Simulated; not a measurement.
# CsH: a faulty run and its cure

Intended: CsH, PBE, plane waves and PAW. The input:

```yaml
crystal:
  lattice:
    - [0.0, 3.188, 3.188]
    - [3.188, 0.0, 3.188]
    - [3.188, 3.188, 0.0]
  atoms:
    - { symbol: Cs, position: [0.0, 0.0, 0.0] }
    - { symbol: H, position: [0.5, 0.5, 0.5] }
basis:
  ecutwfc: 420
kpoints:
  mp_grid: { grid: [8, 8, 8] }
hamiltonian:
  xc: pbe
scf:
  occupations: { method: gaussian, width: 0.02 }
  max_iter: 2
  convergence: { accept_max_iter: true }
  initial_density: { chi_scale: 0, normalization: atom }
output:
  forces: true
  stress: true
  eigenvalues: true
```

Output, shortened (HF is the Harris–Foulkes energy, dr2 the density residual in eV):

```text
Warning: output.stress: scf.convergence.accept_max_iter lets an SCF close with its threshold on dr2 unmet. What such a close leaves in the stress no threshold then bounds, and a free energy that looks settled does not show it. To mend it, remove scf.convergence.accept_max_iter
Pseudopotential: Cs, paw, valence charge 9, recommended cutoff 420 eV (normal)
Pseudopotential: H, paw, valence charge 1, recommended cutoff 420 eV (normal)
Crystal: 2 atoms, lattice volume = 64.801 Å³
Basis set: ecut = 420 eV, 1243 PW (Γ), exchange–correlation on 64×64×64 points (8 copies of the dense FFT grid, shifted against one another)
Bands: 9, of which v1, the nominal top of the filled ones, is band 5 counted from 1 (4 counted from 0)
Symmetry: 48 space group operations
Space group: Fm-3m (ITA 225), of the structure as read, at distance tolerance 4.0e-5 Å
k-points: 29 of 512
Initial density: superposition of atomic densities
SCF iter   1: HF=-5687.850270 eV  Δρ=4.77e-2  dr2=2.45e0
SCF iter   2: F=-5686.943711 eV  HF=-5686.940412 eV  Δρ=7.03e-3  dr2=6.21e-2
stopped at the declared iteration budget: scf.max_iter = 2 spent with dr2 = 6.2e-2 eV against the standard gate 1.0e-7 eV (scf.convergence.accept_max_iter; the run is reported unconverged — every observable carries the unconverged density's error)
SCF 1 stopped at its iteration budget after 2 iterations (unconverged): F = -5686.943711 eV  dr2 = 6.21e-2
SCF stopped at the declared iteration budget after 2 iterations (unconverged)
Free energy (F): -5686.943711 eV
E sigma→0 (E₀):  -5686.943711 eV
Fermi energy:    4.240488 eV
--- Forces (eV/Å), atoms counted from 1 ---
  atom   1  Cs     0.00000000     0.00000000    -0.00000000
  atom   2  H      0.00000000    -0.00000000    -0.00000000
--- Stress (GPa, compression-positive) ---
        0.300591       0.000000       0.000000
        0.000000       0.300591      -0.000000
        0.000000      -0.000000       0.300591
  P = ⅓ Tr σ = 0.3006 GPa (3.006 kbar)
```

Task: Name the fault and the cure.

Result: The fault is an unconverged density accepted at the iteration limit. The numbers come from a density that isn't self-consistent. The cure is a higher limit and no acceptance.

Fix (which also takes the starting density of the reference run):

```diff
 scf:
-  max_iter: 2
-  convergence: { accept_max_iter: true }
-  initial_density: { chi_scale: 0, normalization: atom }
```

With the mended input the run converges and gives a pressure of 0.26 GPa, a gap on the mesh of 2.33 eV.

Of two timed runs behind this (inputs of 2 atoms; 1 unconverged or failed), the shorter lasted 0.77 s of wall time and the longer 0.97 s, on 2 threads (processor not recorded). The program was a development build.
